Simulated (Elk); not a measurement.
# Calculation log, NaH (Fm-3m) (ground state)

Computed with PBEsol, all-electron APW+lo in Elk 11.2.3 with local patches, scalar-relativistic; not a measurement.

The species files are Elk's own with the sphere radii set to Na 2.2, H 1.4 bohr, and with local orbitals added for empty shells (Na d).

Command:

```sh
OMP_NUM_THREADS=1 elk
```

elk.in:

```
tasks
  0

xctype
  22

rgkmax
  7.5

gmaxvr
  14.0

lmaxapw
  9

lmaxo
  7

lmaxi
  2

nrmtscf
  1.5

lradstp
  4

nempty
  5

epspot
  1e-06

epsengy
  0.0001

maxscl
  150

swidth
  0.001

sppath
  './'

avec
  0.00000000000 4.61093174409 4.61093174409
  4.61093174409 0.00000000000 4.61093174409
  4.61093174409 4.61093174409 0.00000000000

atoms
  2
  'Na.in'
  1
  0.000000000000 0.000000000000 0.000000000000   0.000 0.000 0.000
  'H.in'
  1
  0.500000000000 0.500000000000 0.500000000000   0.000 0.000 0.000

ngridk
  8 8 8
```

The program printed:

```
| Elk code version 11.2.3 |

All units are atomic (Hartree, Bohr, etc.)

| Ground-state run starting from atomic densities |

Lattice vectors :
   0.000000000       4.610931744       4.610931744
   4.610931744       0.000000000       4.610931744
   4.610931744       4.610931744       0.000000000

Reciprocal lattice vectors :
 -0.6813357534      0.6813357534      0.6813357534
  0.6813357534     -0.6813357534      0.6813357534
  0.6813357534      0.6813357534     -0.6813357534

Unit cell volume      :    196.0631951
Brillouin zone volume :    1.265154397

Muffin-tin inner radius fraction :   0.1000000000E-01

Nuclei treated as point charges

Species : 1 (Na)
 parameters loaded from : Na.in
 name : sodium
 nuclear charge    :   -11.00000000
 electronic charge :    11.00000000
 atomic mass :    41907.78703
 muffin-tin radius :    2.200000000
 number of radial points in muffin-tin :    597
 inner part over the whole radius :   0.9225271910E-02
 number on inner part of muffin-tin    :    417
 approximate nuclear radius :   0.5574345702E-04
 number of mesh points to nuclear radius :    190
 atomic positions (lattice), magnetic fields (Cartesian) :
[... 121 lines left out ...]
 total calculated charge     :    11.99999614
 total charge                :    12.00000000
 error                       :   0.3856158058E-05

[... loops left out ...]

| Loop number : 18 |

Energies :
 Fermi                       :    -0.18336312365995E-01
 sum of occupied eigenvalues :     -84.379328373127
 electron kinetic            :      162.61806855181
 core electron kinetic       :      112.45665725348
 Coulomb                     :     -310.93761089133
 Coulomb potential           :     -228.34739200339
 nuclear-nuclear             :     -31.627407820108
 electron-nuclear            :     -330.94848119762
 Hartree                     :      51.638278126402
 Madelung                    :     -196.76391488963
 xc potential                :     -18.650004921541
 exchange                    :     -13.828191617049
 correlation                 :    -0.48899116496005
 electron entropic           :    -0.20746600434540E-11
 total energy                :     -162.63672512153

Density of states at Fermi energy :   0.1000008656E-06
 (states/Hartree/unit cell)

Estimated indirect band gap :   0.1294151226
 from k-point 29 to k-point 5
Estimated direct band gap   :   0.1618352301
 at k-point 5

Charges :
 core                        :    2.000000000
 valence                     :    10.00000000
 interstitial                :    1.231490430
 muffin-tins (core leakage)
  species : 1 (Na)
   atom 1                    :    10.04814420     ( -0.3368542534E-06)
  species : 2 (H)
   atom 1                    :   0.7203653705     (   0.000000000    )
 total in muffin-tins        :    10.76850957
 total calculated charge     :    11.99994682
 total charge                :    12.00000000
 error                       :   0.5318135258E-04

| Self-consistent loop stopped |

Wrote STATE.OUT
```

The calculation finished and met its thresholds.

Time and hardware: 14 s on 1 thread of Arm Neoverse V1 (shared host), peak memory 0.06 GiB.
